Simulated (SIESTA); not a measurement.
SiO2:

```xyz
9
Lattice="3.9756 2.2953 2.6165 -3.9756 2.2953 2.6165 0.0000 -4.5906 2.6165" Properties=species:S:1:pos:R:3 pbc="T T T"
Si   -0.8574   -1.4851    3.9248
Si   -0.8574    1.4851    3.9248
Si    1.7148    0.0000    3.9248
O    -1.3237    2.2953    2.6165
O     2.6496   -0.0013    2.6165
O    -1.3259   -2.2940    2.6165
O     0.7574    1.3118    3.9248
O     0.7574   -1.3118    3.9248
O    -1.5148    0.0000    3.9248
```

The cell comes from a database or a generator and needn't be the stable form of this composition.

Base run:

- Program: SIESTA 5.4.2
- Functional: LDA
- Potentials or basis: PseudoDojo 0.4 standard (LDA files)
- Basis: DZP (energy shift 0.003 Ry)
- Grid cutoff: 800 Ry
- Energy shift: 0.003 Ry
- k mesh: 5 × 5 × 5
- Occupations: fermi-dirac, width 0.05 eV
- Spin: no spin polarisation

Its results: band gap on the k mesh 6.38 eV, indirect (least direct gap 6.41 eV); pressure 0.0 GPa; largest force 0.329 eV/Å.

**Question.** The run is repeated on the same cell with these changes: functional from LDA to PBEsol; potentials or basis from PseudoDojo 0.4 standard (LDA files) to PseudoDojo 0.4 standard (PBEsol files). What comes out?

**Answer.** Band gap on the k mesh 6.44 eV, indirect (least direct gap 6.47 eV); pressure 4.0 GPa; largest force 0.732 eV/Å.

Caveats: the basis of atomic orbitals isn't converged, which shifts pressures, moduli and gaps.

A k mesh can miss the band edges.

Not every run made on this cell is shown here.

Wall times with 9 atoms in the input: LDA band structure, 85 s; PBEsol band structure, 91 s. They ran on one thread of Arm Neoverse V1. Launch command: `siesta SiO2.fdf > SiO2.out 2>&1`. Each time covers all that its run computed. The hosts were shared, so the times are rough.
